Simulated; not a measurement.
## BW₂: do energies and stresses tell the same story?

Theory: DFT PBE, scalar-relativistic, plane waves, PAW.

Plane waves to 420 eV, a k mesh through Γ of 10×10×10 on the computed 6-atom cell and Gaussian smearing (0.10 eV); no spin polarisation.

Relaxed cell: I4/mcm, a = 5.580 Å, b = 5.580 Å, c = 4.790 Å, α = 90.00°, β = 90.00°, γ = 90.00°, 6 atoms in the primitive cell. Whether it is the stable form of this composition wasn't checked.

Energies at zero smearing and pressures from the stress tensor, at volumes with shape and atoms relaxed:
| V (Å³/atom) | E − E(first) (meV/atom) | P (GPa) |
| --- | --- | --- |
| 10.938 | 0.00 | 54.65 |
| 11.311 | -106.91 | 37.68 |
| 11.684 | -177.20 | 23.12 |
| 12.057 | -216.08 | 10.65 |
| 12.429 | -228.10 | -0.01 |
| 12.802 | -217.17 | -9.12 |
| 13.175 | -186.60 | -16.93 |
| 13.672 | -120.11 | -25.59 |

Check P = −dE/dV between neighbouring volumes, and get the bulk modulus from the pressures alone.

With 1 eV/Å³ = 160.2 GPa:
```
middle V (Å³/atom)  −ΔE/ΔV (GPa) mean P (GPa)
            11.124        45.935        46.165
            11.497        30.204        30.403
            11.870        16.704        16.889
            12.243         5.163         5.324
            12.616        -4.696        -4.566
            12.989       -13.136       -13.026
            13.424       -21.424       -21.257
```

The two differ by 0.23 GPa at most. The mean of two end pressures misses the average over a step by about ΔV² P″/12, up to 0.22 GPa here; with that taken off 0.02 GPa remains. Around V = 12.429 Å³/atom, the two neighbours give B = −V ΔP/ΔV = 12.429 × 19.78 / 0.746 = 329.7 GPa, against B0 = 328.0 GPa from the Birch–Murnaghan fit of the energies.

Spin–orbit coupling is left out, which can shift energies with elements as heavy as these.

Wall times with 6 atoms in the input, where recorded: PBE fixed-volume relaxation (7 runs), 12 to 16 s each on 2 threads of Intel Xeon 6975P-C (Granite Rapids); PBE cell relaxation, 40 s on 2 threads of Arm Neoverse V2; PBE single point, 52 s on 2 threads of Arm Neoverse V2. Launch command: `dft run input.yaml --threads 2 --pin off --max-ram 5120MiB --backend cpu --events-out ev --progress --plain --runs-dir out`. This isn't a like-for-like benchmark. The hosts were shared, and the program was a development build.
